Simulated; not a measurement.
**Epitaxial strain in AlGaN$_{2}$: moduli and critical thickness**

Level of theory: DFT r2SCAN, scalar-relativistic, plane waves, PAW. Settings: 500 eV cutoff, 8×8×6 k-mesh, Gaussian smearing of 0.02 eV, no spin polarisation.

The relaxed crystal:

```
Al Ga N
1.0
     3.13853    0.00000    0.00000
     0.00000    3.13853    0.00000
     0.00000    0.00000    4.42236
Al Ga N
1 1 2
Direct
  0.50000 0.50000 0.50000
  0.00000 0.00000 0.00000
  0.50000 0.00000 0.73908
  0.00000 0.50000 0.26092
```

The a-b plane is strained alike in both directions, as on a substrate, while c and the atoms relax within the symmetry that the strain leaves. Stress is positive in compression; energies are free energies at the smearing used, per atom.

```tsv
strain (%)	c (Å)	σ in plane (GPa)	ΔE (meV/atom)
-6.0	4.6811	21.88	82.22
-4.0	4.6003	13.44	34.65
-2.0	4.5143	6.21	8.21
+0.0	4.4224	0.00	0.00
+2.0	4.3239	-5.32	7.40
+4.0	4.2179	-9.88	28.09
+6.0	4.1049	-13.86	60.08
```

Get the biaxial modulus twice, from the stresses and from the energies of the innermost pair.

From stress: M = −Δσ/Δε = (6.21 − (-5.32)) / 0.040 = 288 GPa. Two in-plane directions each store σε/2, so the energy density is Mε²: M = (mean ΔE)/(V ε²) = 7.81 meV / (10.890 Å³ × 0.020²) × 0.16022 GPa Å³/meV = 287 GPa. The two agree.

How well does Mε², with M from the stresses, predict the outermost points?

70.5 meV predicted against 82.2 computed at -6.0 %; 70.5 meV predicted against 60.1 computed at +6.0 %. Compression costs more than stretching, the usual sign of bonds that stiffen as they shorten.

How does c respond, and up to what thickness can a film with 1 % or 2 % misfit stay coherent on a thick substrate?

c answers with ε_c = −1.08 ε. In an isotropic solid that ratio is 2ν/(1 − ν), so ν = r/(2 + r) = 0.35. A film of thickness h stores Mε²h per area, 28.8 mJ/m² per nm at 1 %. The Matthews–Blakeslee balance for pure edge misfit dislocations, h = b/(8πf(1 + ν)) × (ln(h/b) + 1), with b taken as the in-plane vector a = 3.14 Å, solved by iteration, gives 3.0 nm at f = 1 % and 1.0 nm at 2 %. This is an isotropic estimate in which the moduli cancel; the real Burgers vector, glide system, anisotropy and slow kinetics can shift it by a factor of a few, mostly upward.

The cell is an ordered zincblende derivative with alternating Al and Ga layers along c, so the strained plane corresponds to a cube face. Its large biaxial modulus reflects short, strong, partly ionic bonds to nitrogen in a tetrahedral network. In-plane strain is taken up partly by changes in bond angle, which let c move the opposite way, but the angular stiffness of the sp³ framework keeps this response well short of conserving volume. Compression therefore still shortens bonds and meets steeply rising repulsion, whereas tension moves them towards the softer side of the potential. The c response is also nonlinear: each further step towards tension changes c by more, so the single ratio −1.08 describes only the region near equilibrium.

These elastic values shouldn't be carried over to basal-plane films of wurtzite, the usual form of these nitrides: that plane corresponds to the cubic (111) plane, which is normally stiffer under biaxial strain and has a smaller out-of-plane response.

Time and hardware: 14 of the runs behind this (inputs of 4 atoms) took 9.5 s to 2 min of wall time each (median 37 s), on one thread of Intel Xeon Platinum 8375C (Ice Lake) or Intel Xeon at 2.5 GHz (Skylake/Cascade Lake). Of these: r2SCAN single point, 9.5 s; r2SCAN cell relaxation (6 runs), 77 s to 2 min each. Launch command: `dft run input.yaml --threads 1 --pin off --max-ram 2560MiB --backend cpu --events-out ev --progress --plain --runs-dir out`. The times give a sense of scale, and aren't a controlled comparison. The hosts were shared with other jobs. The program was a development build.
